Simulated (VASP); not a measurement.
# Cd (Fm-3m) in VASP: notebook, part 2 of 2

VASP 6.6.1.

## Step 3: Relaxation of cell and atoms, PBE+D3(BJ) (Hg -> Cd on all its sites, in the parent's cell)

Contents of INCAR:

```
PREC     = Accurate       # precision mode
ENCUT    = 600            # plane-wave cutoff, eV
EDIFF    = 1E-7           # SCF threshold, eV
ISMEAR   = 0              # smearing method
SIGMA    = 0.1            # smearing width, eV
LREAL    = F              # projectors in reciprocal space
LASPH    = T              # aspherical terms in the spheres
NELM     = 100            # most SCF steps
ALGO     = Normal         # electronic algorithm
ISIF     = 3              # what is computed and relaxed
LWAVE    = F              # write WAVECAR
LCHARG   = F              # write CHGCAR
GGA      = PE             # functional
IVDW     = 12             # dispersion correction
IBRION   = 2              # ionic algorithm
NSW      = 80             # ionic steps
EDIFFG   = -0.01          # ionic threshold
```

Contents of KPOINTS:

```
regular mesh
0
Gamma
  14 14 14
```

Contents of POSCAR:

```
Cd
1.0
    0.0000000000      2.4574913326      2.4574913326
    2.4574913326      0.0000000000      2.4574913326
    2.4574913326      2.4574913326      0.0000000000
Cd
1
Direct
    0.0000000000      0.0000000000      0.0000000000
```

Potentials or basis: VASP PAW PBE potentials, release 64 (Cd).

The run is started by

```console
> cat potpaw_PBE.64/Cd/POTCAR > POTCAR
> mpirun -np 1 vasp_std > vasp.out
```

OUTCAR:

```text
PREC = Accurate
   ENCUT = 600
   EDIFF = 1E-7
   ISMEAR = 0
   LREAL = F
   LASPH = T
   NELM = 100
   ISIF = 3
   GGA = PE
   IVDW = 12
   IBRION = 2
   NSW = 80
   EDIFFG = -0.01
 IVDW          = 12

 ion  position               nearest neighbor table
   1  0.000  0.000  0.000-

  LATTYP: Found a face centered cubic cell.
 ALAT       =     4.9149826652

  Lattice vectors:

 A1 = (   0.0000000000,   2.4574913326,   2.4574913326)
 A2 = (   2.4574913326,   0.0000000000,   2.4574913326)
 A3 = (   2.4574913326,   2.4574913326,   0.0000000000)

Analysis of symmetry for initial positions (statically):
=====================================================================
 Subroutine PRICEL returns:
 Original cell was already a primitive cell.

 Routine SETGRP: Setting up the symmetry group for a
 face centered cubic supercell.

 Subroutine GETGRP returns: Found 48 space group operations
 (whereof 48 operations were pure point group operations)
 out of a pool of 48 trial point group operations.

The static configuration has the point symmetry O_h .

Analysis of symmetry for dynamics (positions and initial velocities):
=====================================================================
 Subroutine PRICEL returns:
 Original cell was already a primitive cell.

 Routine SETGRP: Setting up the symmetry group for a
 face centered cubic supercell.

 Subroutine GETGRP returns: Found 48 space group operations
 (whereof 48 operations were pure point group operations)
 out of a pool of 48 trial point group operations.

The dynamic configuration has the point symmetry O_h .

 Subroutine INISYM returns: Found 48 space group operations
 (whereof 48 operations are pure point group operations),
 and found     1 'primitive' translations

----------------------------------------------------------------------------------------

                                     Primitive cell

  volume of cell :      29.6829

  direct lattice vectors                    reciprocal lattice vectors
     0.000000000  2.457491333  2.457491333    -0.203459517  0.203459517  0.203459517
     2.457491333  0.000000000  2.457491333     0.203459517 -0.203459517  0.203459517
     2.457491333  2.457491333  0.000000000     0.203459517  0.203459517 -0.203459517

  length of vectors
     3.475417572  3.475417572  3.475417572     0.352402221  0.352402221  0.352402221

  position of ions in fractional coordinates (direct lattice)
     0.000000000  0.000000000  0.000000000

  ion indices of the primitive-cell ions
   primitive index   ion index
                 1           1

----------------------------------------------------------------------------------------

 KPOINTS: regular mesh

Automatic generation of k-mesh.
 Grid dimensions read from file:
 generate k-points for:   14   14   14

 Generating k-lattice:

  Cartesian coordinates                     Fractional coordinates (reciprocal lattice)
    -0.014532823  0.014532823  0.014532823     0.071428571  0.000000000  0.000000000
     0.014532823 -0.014532823  0.014532823     0.000000000  0.071428571  0.000000000
     0.014532823  0.014532823 -0.014532823     0.000000000  0.000000000  0.071428571

  Length of vectors
     0.025171587  0.025171587  0.025171587

  Shift w.r.t. Gamma in fractional coordinates (k-lattice)
     0.000000000  0.000000000  0.000000000

 Subroutine IBZKPT returns following result:
 ===========================================

 Found    104 irreducible k-points:

 Following reciprocal coordinates:
            Coordinates               Weight
  0.000000  0.000000  0.000000      1.000000
  0.071429  0.000000  0.000000      8.000000
  0.142857  0.000000  0.000000      8.000000
  0.214286  0.000000  0.000000      8.000000
  0.285714  0.000000  0.000000      8.000000
  0.357143  0.000000  0.000000      8.000000
[... 16 lines left out ...]
  0.214286  0.142857  0.000000     24.000000
  0.285714  0.142857  0.000000     24.000000
 [... further k-points ...]
   k-points           NKPTS =    104   k-points in BZ     NKDIM =    104   number of bands    NBANDS=     10
   number of dos      NEDOS =    301   number of ions     NIONS =      1
   total plane-waves  NPLWV =  21952
   dimension x,y,z NGX =    28 NGY =   28 NGZ =   28
   dimension x,y,z NGXF=    56 NGYF=   56 NGZF=   56
   ions per type =               1
   NGX,Y,Z   is equivalent  to a cutoff of  13.39, 13.39, 13.39 a.u.
   NGXF,Y,Z  is equivalent  to a cutoff of  26.79, 26.79, 26.79 a.u.
 SYSTEM =  unknown system
   PREC   = accura    normal or accurate (medium, high low for compatibility)
   ISTART =      0    job   : 0-new  1-cont  2-samecut
   ICHARG =      2    charge: 1-file 2-atom 10-const
   ISPIN  =      1    spin polarized calculation?
   LNONCOLLINEAR =      F non collinear calculations
   LSORBIT =      F    spin-orbit coupling
   LASPH  =      T    aspherical Exc in radial PAW
   ENCUT  =  600.0 eV  44.10 Ry    6.64 a.u.   6.94  6.94  6.94*2*pi/ulx,y,z
   NELM   =    100;   NELMIN=  2; NELMDL= -5     # of ELM steps
   EDIFF  = 0.1E-06   stopping-criterion for ELM
   LREAL  =      F    real-space projection
   EDIFFG = -.1E-01   stopping-criterion for IOM
   NSW    =     80    number of steps for IOM
   IBRION =      2    ionic relax: 0-MD 1-quasi-New 2-CG
   NFREE  =      1    steps in history (QN), initial steepest desc. (CG)
   ISIF   =      3    stress and relaxation
   ISYM   =      2    0-nonsym 1-usesym 2-fastsym
   POTIM  = 0.5000    time-step for ionic-motion
   TEBEG  =    0.0;   TEEND  =   0.0 temperature during run
   PSTRESS=    0.0 pullay stress
   NELECT =      12.0000    total number of electrons
   NUPDOWN=      -1.0000    fix difference up-down
   EMIN   =  10.00;   EMAX   =-10.00  energy-range for DOS
   EFERMI =   0.00;   METHOD = LEGACY
   ISMEAR =     0;   SIGMA  =   0.10  broadening in eV -4-tet -1-fermi 0-gaus
   EFERMI_NEDOS =   21; number of points for ismear=-14 and -15
   IALGO  =     38    algorithm
   IMIX   =      4    mixing-type and parameters
     AMIX     =   0.40;   BMIX     =  1.00
     AMIX_MAG =   1.60;   BMIX_MAG =  1.00
  volume/ion in A,a.u.               =      29.68       200.31
  Fermi-wavevector in a.u.,A,eV,Ry     =   1.210505  2.287523 19.936921  1.465322
  Thomas-Fermi vector in A             =   2.346050
   LORBIT       =      0    0 simple, 1 ext, 2 COOP (PROOUT), +10 PAW based schemes
   GGA     = PE    functional components
   LHFCALC =     F    Hartree Fock is set to
   AEXX    =    0.0000 exact exchange contribution
   IVDW    =    12    specifies the selected vdW correction
   LEPSILON=     F    determine dielectric tensor
   LRPA    =     F    only Hartree local field effects (RPA)
 conjugate gradient relaxation of ions
 non-spin polarized calculation
 Gauss-broadening in eV      SIGMA  =   0.10
  energy-cutoff  :      600.00
  volume of cell :       29.68
 maximum number of plane-waves:      1006
   NGX = 13   NGY = 13   NGZ = 13

--------------------------------------- Ionic step        1  -------------------------------------------

 number of electron      12.0000005 magnetization

 Free energy of the ion-electron system (eV)
  ---------------------------------------------------
  ext. energy  EPLUGINS =         0.00000000
  ---------------------------------------------------
  free energy    TOTEN  =        -0.60349419 eV

  energy without entropy =       -0.60097213  energy(sigma->0) =       -0.60223316

 E-fermi :   0.9293     XC(G=0):  -9.4471

 val. band max:        0.8862554111   @ k =  -0.3571   0.3571   0.0714
 cond. band min:       0.9538044108   @ k =  -0.3571   0.3571   0.0000
 fundamental gap:      0.0675489998
 Fermi energy:         0.9292941559

 k-point     1 :       0.0000    0.0000    0.0000
  band No.  band energies     occupation
      1      -7.5646      2.00000
      2      -7.5646      2.00000
      3      -7.5646      2.00000
      4      -7.3398      2.00000
      5      -7.3398      2.00000
      6      -5.8354      2.00000
      7      12.9307      0.00000
      8      12.9307      0.00000
      9      12.9307      0.00000
     10      13.6966      0.00000
[... 452 lines left out ...]
  energy  without entropy=       -1.1804843530  energy(sigma->0) =       -1.18077715

--------------------------------------- Ionic step        5  -------------------------------------------

 number of electron      12.0000001 magnetization

 Free energy of the ion-electron system (eV)
  ---------------------------------------------------
  ext. energy  EPLUGINS =         0.00000000
  ---------------------------------------------------
  free energy    TOTEN  =        -0.73629711 eV

  energy without entropy =       -0.73572573  energy(sigma->0) =       -0.73601142

 E-fermi :   2.9357     XC(G=0): -11.0696

 val. band max:        2.7192822044   @ k =  -0.3571   0.3571   0.1429
 cond. band min:       2.9751771744   @ k =   0.5000   0.1429   0.0000
 fundamental gap:      0.2558949700
 Fermi energy:         2.9356910566

 k-point     1 :       0.0000    0.0000    0.0000
  band No.  band energies     occupation
      1      -6.2305      2.00000
      2      -6.2305      2.00000
      3      -6.2305      2.00000
      4      -5.9536      2.00000
      5      -5.7614      2.00000
      6      -5.7614      2.00000
      7      16.9038      0.00000
      8      18.0615      0.00000
      9      18.0615      0.00000
     10      18.0615      0.00000
[... 331 lines left out ...]
  FREE ENERGIE OF THE ION-ELECTRON SYSTEM (eV)
  ---------------------------------------------------
  free  energy   TOTEN  =        -1.1812993762 eV

  energy  without entropy=       -1.1807279926  energy(sigma->0) =       -1.18101368

 reached required accuracy - stopping structural energy minimisation
```

It took 44 s on 1 thread of Intel Xeon 6975P-C (Granite Rapids), shared host; peak memory 0.2 GiB.

Results:

| Item | Value |
| --- | --- |
| Free energy | -1.1813 eV |
| Relaxed volume | 21.49 Å³/atom |
| Relaxed cell | a = 3.121 Å, b = 3.121 Å, c = 3.121 Å, α = 60.00°, β = 60.00°, γ = 60.00° |
| Space group after relaxing (to 0.05 Å) | Fm-3m (No. 225) |
| Energy gained by relaxing | 254.4 meV/atom |
| Ionic steps | 5 |
| Pressure after relaxing | 0.0 GPa |
| Band gap on the k mesh | none (metal or under the smearing width) |
| Dispersion energy per atom | -0.445 eV |

Step by step:
```
step  energy change (eV)  largest force (eV/Å)  pressure (GPa)  volume (Å³)
   1              0.0000                0.0000           -6.44        29.68
   2             -0.1887                0.0000           -5.28        24.85
   3             -0.2527                0.0000           -1.13        21.95
   4             -0.2542                0.0000            0.44        21.31
   5             -0.2544                0.0000           -0.02        21.49
```

Final structure:
```
Cd
1.0
     0.00000    2.20668    2.20668
     2.20668    0.00000    2.20668
     2.20668    2.20668    0.00000
Cd
1
Direct
  0.00000 0.00000 0.00000
```

Levels at points of the mesh, in eV from the Fermi level:
```
           k point  band 4  band 5  band 6  band 7  band 8  band 9
(0.00, 0.00, 0.00)   -8.89   -8.70   -8.70   13.97   15.13   15.13
(0.50, 0.00, 0.00)   -8.31   -8.31   -2.37   -1.28   12.70   12.70
(0.50, 0.50, 0.00)   -8.21   -8.21   -0.83    1.46    6.86    6.86
```

Caveat: the volume moved by over 15 % at a fixed basis, so the end points are rough; pairwise dispersion overbinds metals, which lowers pressure and volume.
